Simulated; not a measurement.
# Ge₂TeSe: how the energy converges with the cutoff

Ge₂TeSe, R-3m, a = 4.121 Å, c = 20.170 Å. The structure is a Materials Project entry; whether it is the stable form wasn't checked. The program: PBE, PAW, cutoff varied, Γ-centred 12×12×12 mesh on 4 atoms, Gaussian smearing 0.01 eV; no spin polarisation. Single points at one geometry, the cutoff alone changed; ΔE is the energy at zero smearing over the run at 600 eV (runs within 0.3 meV/atom of it are left out). The runs up to 350 eV lie under the cutoff recommended for these PAW datasets.

| cutoff (eV) | ΔE (meV/atom) |
| --- | --- |
| 200 | 6904.79 |
| 250 | 924.83 |
| 300 | 85.69 |
| 350 | ? |
| 420 | 0.98 |

Problem. Assume ΔE falls exponentially with the cutoff, fit y = ln ΔE against x, the cutoff in eV, to the other rows, and predict the missing value.

Solution. y = 8.840, 6.830, 4.451, -0.020. Means x = 292.5, y = 5.0252; Σ(Δx)² = 26675, ΣΔxΔy = -1077; the slope is their ratio. y = 16.84 − 0.04038 x, a factor of ten per 57 eV. At 350 eV this gives ΔE = 14.98 meV/atom. The run gave 5.38, a ratio of 2.78. Between neighbouring rows the decay runs from a factor of ten per 42 eV to one per 95 eV, so one exponential is only a rough guide. The fast fall gives way to a slow tail.

Time and hardware: 7 of the runs behind this (PBE single point; inputs of 4 atoms) took 6.7 to 24 s of wall time each (median 11 s), on 2 threads (processor not recorded). The program was a development build.
